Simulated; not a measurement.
## AgAu: the effect of functional

Crystal: AgAu.

```
Au Ag
1.0
     1.42783    0.82436    4.63407
    -1.42783    0.82436    4.63407
     0.00000   -1.64872    4.63407
Au Ag
1 1
Cartesian
  0.0000 0.0000 6.9511
  0.0000 0.0000 0.0000
```

The cell comes from a database or a generator and needn't be the stable form of this composition.

The cell isn't the ideal one: volume scaled by 0.94.

Alike in all runs:

| Item | Value |
| --- | --- |
| Program | unnamed code |
| Task | single point |
| Potentials or basis | all-electron LAPW, scalar-relativistic |
| Cutoff | 254 eV (chosen from the basis error) |
| Basis error allowed | 0.001 eV/atom |
| k mesh | 11 × 11 × 11 |
| Occupations | fermi-dirac, width 0.05 eV |
| Spin | no spin polarisation |

```tsv
functional	pressure (GPa)
LDA	-0.9
PBEsol	?
r2SCAN	9.1
```

Task: What does the run with functional PBEsol give?

Result: Pressure 4.1 GPa.

Wall times with 2 atoms in the input: PBEsol single point, 1.9 min; LDA single point, 2.3 min; r2SCAN single point, 2.4 min. They ran on one thread of Intel Xeon at 2.5 GHz (Skylake/Cascade Lake). Each time covers all that its run computed. The hosts were shared, and the program was a development build.
